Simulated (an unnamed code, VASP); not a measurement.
**TlBr in VASP and in the unnamed code**

INCAR

```
SYSTEM = TlBr
PREC = Accurate
ENCUT = 520
EDIFF = 1E-7
ISMEAR = -1
SIGMA = 0.01
LREAL = .FALSE.
LASPH = .TRUE.
NELM = 60
ALGO = Fast
ISIF = 2
LWAVE = .FALSE.
LCHARG = .FALSE.
GGA = PE
NBANDS = 17
```

Contents of KPOINTS:

```
regular mesh
0
G
  6 6 6
  0 0 0
```

File POSCAR:

```
TlBr
1.0
    4.0103056021      0.0000000000      0.0000000000
    0.0000000000      4.0103056021      0.0000000000
    0.0000000000      0.0000000000      3.8906000000
Tl Br
1 1
Direct
    0.0000000000      0.0000000000      0.0000000000
    0.5000000000      0.5000000000      0.5000000000
```

Input for the unnamed code:

```yaml
crystal:
  lattice:
    - [4.0103056021, 0.0, 0.0]
    - [0.0, 4.0103056021, 0.0]
    - [0.0, 0.0, 3.8906]
  atoms:
    - { symbol: Tl, position: [0.0, 0.0, 0.0] }
    - { symbol: Br, position: [0.5, 0.5, 0.5] }
kpoints:
  mp_grid: { grid: [6, 6, 6] }
scf:
  occupations: { method: fermi_dirac, width: 0.01 }
hamiltonian:
  xc: pbe
  pseudopotentials: { kind: all_electron, lapw: { basis_error: 0.001 } }
output:
  forces: true
  stress: true
  eigenvalues: true
```

Change from the starting cell: z stretched by -2 % at fixed volume.

Alike in both runs: task single point; functional PBE; k mesh 6 × 6 × 6; occupations fermi-dirac, width 0.01 eV; no spin polarisation.

|  | VASP | unnamed code |
| --- | --- | --- |
| version | VASP 6.6.1 | unnamed code |
| potentials or method | VASP PAW PBE potentials, release 64 (Tl_d, Br) | all-electron LAPW, scalar-relativistic |
| plane-wave cutoff (eV) | 520 | see its input |

|  | VASP | unnamed code | unnamed code less VASP |
| --- | --- | --- | --- |
| gap on the k mesh at the Fermi level (eV) | 1.70 | 1.69 | -0.005 |
| pressure (GPa) | 1.4 | 1.4 | +0.04 |
| largest component of the traceless stress (GPa) | 0.52 | 0.52 | -0.002 |

The unnamed code ran all-electron here, so the differences hold the error of VASP's frozen core and of both bases.

Caveats: spin-orbit coupling is left out, which as a rule narrows the gap of such compounds by several tenths of an eV. A k mesh can miss the band edges.
